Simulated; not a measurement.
The geometry is COD entry 1522617, unchecked; take it as a test cell. It is an old determination, and later ones may differ.

PtPb: DFT, PBE, PAW with the program's default frozen-core files, scalar-relativistic.

Command: `dft run input.yaml --threads 1 --pin off --max-ram 3072MiB --backend cpu --events-out ev --progress --plain --runs-dir out` The run took about 29 s on 1 thread of a shared machine.

```yaml
crystal:
  lattice:
    - [4.2500008807, 0.0, 0.0]
    - [-2.1250004404, 3.6806087288, 0.0]
    - [0.0, 0.0, 5.456]
  atoms:
    - { symbol: Pt, position: [0.3333333333, 0.6666666667, 0.25] }
    - { symbol: Pt, position: [0.6666666667, 0.3333333333, 0.75] }
    - { symbol: Pb, position: [0.0, 0.0, 0.0] }
    - { symbol: Pb, position: [0.0, 0.0, 0.5] }
kpoints:
  mp_grid: { grid: [10, 10, 7] }
  band_path:
    path:
      - [0.0, 0.0, 0.0]
      - [0.5, 0.0, 0.0]
      - [0.3333333333, 0.3333333333, 0.0]
      - [0.0, 0.0, 0.0]
      - [0.0, 0.0, 0.5]
      - [0.5, 0.0, 0.5]
      - [0.3333333333, 0.3333333333, 0.5]
      - [0.0, 0.0, 0.5]
      - [0.5, 0.0, 0.5]
    npoints: 14
scf:
  occupations: { method: fermi_dirac, width: 0.05 }
hamiltonian:
  xc: pbe
  pseudopotentials: { kind: paw }
output:
  forces: true
  stress: true
  eigenvalues: true
  efg: { contact_densities: true }
  populations: true
  bader: true
  dos: { projected: true, de: 0.2, e_range: [-14, 8] }
  write_density: true
  write_potential: true
  elf: true
  volumetric_format: npy
```

Output:

```
Pt, Pb: output.efg is read without spin–orbit coupling, which moves field gradients at and beside such atoms by some per cent and up to a factor of two; PAW files take it under magnetization.noncollinear and magnetization.spin_orbit
Engine: dft
Pseudopotentials: kind: paw
Pseudopotential: Pt, paw, valence charge 18, recommended cutoff 420 eV (normal)
Pseudopotential: Pb, paw, valence charge 14, recommended cutoff 420 eV (normal)
Functional definition: PBE
  parameter kappa = 0.804
  parameter beta = 0.06672455060314922
  exchange = pbe_x(kappa = kappa, mu = beta*pi^2/3)
  correlation = pbe_c(beta = beta)
Crystal: 4 atoms, lattice volume = 85.346 Å³
Basis set: ecut = 420 eV, 1657 PW (Γ), exchange–correlation on 60×60×80 points (8 copies of the dense FFT grid, shifted against one another)
Bands: 39, of which v1, the nominal top of the filled ones, is band 32 counted from 1 (31 counted from 0)
Symmetry: 24 space group operations
Space group: P63/mmc (ITA 194), of the structure as read, at distance tolerance 4.4e-5 Å
k-points: 56 of 700
Non-local potential: Pt, projectors of the file, l = 0: 3, l = 1: 2, l = 2: 2, l = 3: 1
Non-local potential: Pb, projectors of the file, l = 0: 2, l = 1: 2, l = 2: 2, l = 3: 2
PAW form: soft (Blöchl's): semilocal exchange-correlation on the pseudo side does not see the compensation charge
PAW one-centre angular grid: Pt, 590 points (default); XC on 64 Gauss nodes
PAW one-centre angular grid: Pb, 590 points (default); XC on 64 Gauss nodes
Initial density: superposition of atomic densities (neutral atoms: chi_scale 0, normalization atom), corrected by the library's trained network
Initial wavefunctions: pseudopotential atomic-orbital guess
Functional: x = pbe(κ = 0.804, μ = 0.2195149727645171), c = pbe(β = 0.06672455060314922)
SCF iter   1: F=—  HF=-48856.798150 eV  |F-HF|=—  |Δ(HF+E_count)|=         —  Δρ=2.41e-3  dr2=5.03e-3  ethr=1.77e-3  ⟨swp⟩=7.4  Hψ=9495  notcnv=0  defer=13
preconditioner: auto → LDOS  [metal: Δε(μ)=0.028 eV  Ē_g=13.749 eV  σ=0.050 eV  W_gap=0.14  n_scr=22 (ndim 8)  ℏωp=27.8 eV  f_vac=0.014  D(μ)=2.63/eV (n_scr^D=22)  β→1.0]
SCF iter   2: F=—  HF=-48856.798526 eV  |F-HF|=—  |Δ(HF+E_count)|=   3.76e-4  Δρ=8.24e-4  dr2=3.22e-4  ethr=7.86e-6  ⟨swp⟩=2.5  Hψ=4500  notcnv=0  defer=55
SCF iter   3: F=—  HF=-48856.798489 eV  |F-HF|=—  |Δ(HF+E_count)|=   3.69e-5  Δρ=2.46e-4  dr2=7.17e-5  ethr=5.02e-7  ⟨swp⟩=2.1  Hψ=3548  notcnv=0  defer=55
SCF iter   4: F=—  HF=-48856.798471 eV  |F-HF|=—  |Δ(HF+E_count)|=   1.84e-5  Δρ=6.99e-5  dr2=4.62e-6  ethr=1.12e-7  ⟨swp⟩=2.3  Hψ=3527  notcnv=0  defer=55
SCF iter   5: F=—  HF=-48856.798470 eV  |F-HF|=—  |Δ(HF+E_count)|=   1.01e-6  Δρ=1.91e-5  dr2=4.28e-7  ethr=7.22e-9  ⟨swp⟩=2.1  Hψ=3461  notcnv=0  defer=55
SCF iter   6: F=-48856.798470 eV  HF=-48856.798470 eV  |F-HF|=5.32e-9  |Δ(HF+E_count)|=   6.69e-8  Δρ=2.69e-6  dr2=7.94e-9  ethr=1.56e-10  ⟨swp⟩=16.1  Hψ=17718  notcnv=0
SCF 1 converged in 6 iterations: F = -48856.798470 eV  dr2 = 7.94e-9
  greatest PAW one-centre occupation: 1.000 electrons in one spin orbital (limit 2), on the Pt atom at site 1 (counted from 0), in its partial waves of l = 0
NSCF: frozen V_eff on 113 k-points
SCF converged after 6 iterations
Free energy (F): -48856.798470 eV
Harris-Foulkes:  -48856.798470 eV  (|F-HF|=5.32e-9)
Internal energy: -48856.778190 eV  (E = F + TS)
E sigma→0 (E₀):  -48856.788330 eV
Entropy (-TS):   -0.020280 eV (-5.070 meV/atom)
Fermi energy:    15.866047 eV
--- Per-component energies (eV) ---
  E_band       = -451.324056
  E_kinetic    = 1873.018770
  E_local      = -5872.795388  (includes V_loc(G=0)·N_el)
  E_nonlocal   = 1106.245427
  E_hartree    = 2291.804972
  E_xc         = -965.823886
  E_vxc        = -872.368190  (∫ρ·V_xc dr)
  E_paw        = -39733.006667  (= ΣΔE_a)
  E_vpaw       = -1269.035200  (= ΣTr[D̂ρ^β])
  E_aug_tail   = 0.000463  (compensation charges beyond the density's cutoff)
  E_ewald      = -7556.221881
  E_smearing   = -0.020280  (= −TS)
  E_closure    = 0.000000  (closes the sum)
  Σ components = -48856.798470   (vs F -48856.798470, Δ=0.00e0)
--- Forces (eV/Å), atoms counted from 1 ---
  atom   1  Pt    -0.00000000     0.00000000     0.00000000
  atom   2  Pt     0.00000000    -0.00000000     0.00000000
  atom   3  Pb     0.00000000    -0.00000000     0.00000000
  atom   4  Pb     0.00000000    -0.00000000     0.00000000
  max |Σ_I F_I| component: 2.31e-18 eV/Å
--- Stress (GPa, compression-positive) ---
        6.659037       0.000000      -0.000000
        0.000000       6.659037       0.000000
       -0.000000       0.000000      33.718345
  P = ⅓ Tr σ = 15.6788 GPa (156.788 kbar)
--- PAW observables at the nuclei: V_zz in 10²¹ V/m², potentials from the cell's mean, atoms counted from 1 ---
  atom   1  Pt V_zz =    +1.700980   η = 0.0000   by run symmetry: allowed
            electrostatic potential = -16122.205095 V   contact ρ = 12084543.299566 e/Å³
  atom   2  Pt V_zz =    +1.700980   η = 0.0000   by run symmetry: allowed
            electrostatic potential = -16122.205095 V   contact ρ = 12084543.299566 e/Å³
  atom   3  Pb V_zz =    +7.493435   η = 0.0000   by run symmetry: allowed
            electrostatic potential = -17487.648318 V   contact ρ = 16532021.021585 e/Å³
  atom   4  Pb V_zz =    +7.493435   η = 0.0000   by run symmetry: allowed
            electrostatic potential = -17487.648318 V   contact ρ = 16532021.021585 e/Å³
--- Band table (eV; the first three rows and the last of 56) ---
  k-point 0: bands = ["-81.9070", "-81.9067", "-36.2263", "-36.2263", "-36.2216", "-36.2216", "-36.1516", "-36.1384", "-2.5401", "-1.7891", "-1.7891", "-1.2399", "-1.2399", "-1.1931", "-1.1931", "-0.9598", "-0.9598", "-0.6706", "3.5736", "9.2632", "9.5713", "11.5722", "11.5722", "13.1221", "13.1221", "13.1938", "13.1938", "13.2006", "13.2006", "13.4947", "14.4775", "17.8617", "19.1784", "19.1784", "21.2586", "21.4059", "21.4059", "21.8456", "21.8456"]
  k-point 1: bands = ["-81.9070", "-81.9067", "-36.2261", "-36.2261", "-36.2219", "-36.2219", "-36.1510", "-36.1391", "-2.4485", "-1.7525", "-1.7525", "-1.2364", "-1.2364", "-1.1988", "-1.1988", "-1.0011", "-1.0011", "-0.7615", "3.6789", "7.8457", "10.9901", "11.6096", "11.6096", "12.8317", "12.8317", "13.1976", "13.1976", "13.4752", "13.5187", "13.5187", "14.7631", "17.8702", "19.1792", "19.1792", "20.7160", "20.7736", "20.7736", "22.4632", "22.4632"]
  k-point 2: bands = ["-81.9070", "-81.9068", "-36.2254", "-36.2254", "-36.2225", "-36.2225", "-36.1491", "-36.1409", "-2.1899", "-1.6485", "-1.6485", "-1.2264", "-1.2264", "-1.2240", "-1.2240", "-1.1057", "-1.1057", "-1.0184", "4.0015", "6.4797", "11.7215", "11.7215", "12.1913", "12.4752", "12.4752", "13.3927", "13.3927", "13.3982", "13.7263", "13.7263", "15.7419", "17.9170", "19.2005", "19.2005", "19.8634", "20.0721", "20.0721", "22.4888", "23.1632"]
  k-point 55: bands = ["-81.9069", "-81.9069", "-36.2258", "-36.2252", "-36.2250", "-36.2243", "-36.1447", "-36.1444", "-1.7952", "-1.5108", "-1.5024", "-1.3720", "-1.3296", "-1.3247", "-1.1969", "-1.1827", "-1.1594", "-1.1480", "5.7894", "6.4395", "10.8005", "10.9438", "12.6241", "12.7834", "12.8465", "12.9364", "13.3820", "13.5111", "13.6000", "13.6674", "14.7368", "14.7939", "15.0633", "15.3996", "19.5630", "21.7877", "23.4384", "24.0078", "24.5800"]
--- Löwdin populations: 4 sites ---
  site symbol       q [e]
     0     Pt     17.8984
     1     Pt     17.8984
     2     Pb     13.9635
     3     Pb     13.9635
  spilling = 0.004315 (of n_electrons = 64.000000)
--- Bader charges: 4 sites ---
  site symbol  charge [e]  shift [e]
     0     Pt     -0.6060     0.0000
     1     Pt     -0.6060     0.0000
     2     Pb      0.6060     0.0000
     3     Pb      0.6060     0.0000
  estimated error of the sums over rays = 6.6e-4 e
```

populations.tsv:

```
# site	symbol	l	j	q
# orbitals = lowdin
# n_electrons = 64.000000
# spilling = 0.004315
0	Pt	0_5S	-	1.968126
0	Pt	0_6S	-	0.760651
0	Pt	1_5P	-	5.986340
0	Pt	2_5D	-	9.183299
1	Pt	0_5S	-	1.968126
1	Pt	0_6S	-	0.760651
1	Pt	1_5P	-	5.986340
1	Pt	2_5D	-	9.183299
2	Pb	0_6S	-	1.512493
2	Pb	1_6P	-	2.472785
2	Pb	2_5D	-	9.978236
3	Pb	0_6S	-	1.512493
3	Pb	1_6P	-	2.472785
3	Pb	2_5D	-	9.978236
```

bader_charges.tsv:

```
# site	symbol	x_ang	y_ang	z_ang	partial_charge_e	electrons	volume_ang3	relative_density_drop	shared_charge_e	partial_wave_shift_e
# quadrature_error_electrons = 6.6e-4
0	Pt	0.0000	2.4537	1.3640	-0.60603	78.60603	23.80	-	-0.60603	0.00001
1	Pt	2.1250	1.2269	4.0920	-0.60601	78.60601	23.80	-	-0.60601	0.00001
2	Pb	0.0000	0.0000	0.0000	0.60603	81.39397	18.87	-	0.60603	0.00001
3	Pb	0.0000	0.0000	2.7280	0.60602	81.39398	18.87	-	0.60602	0.00001
```
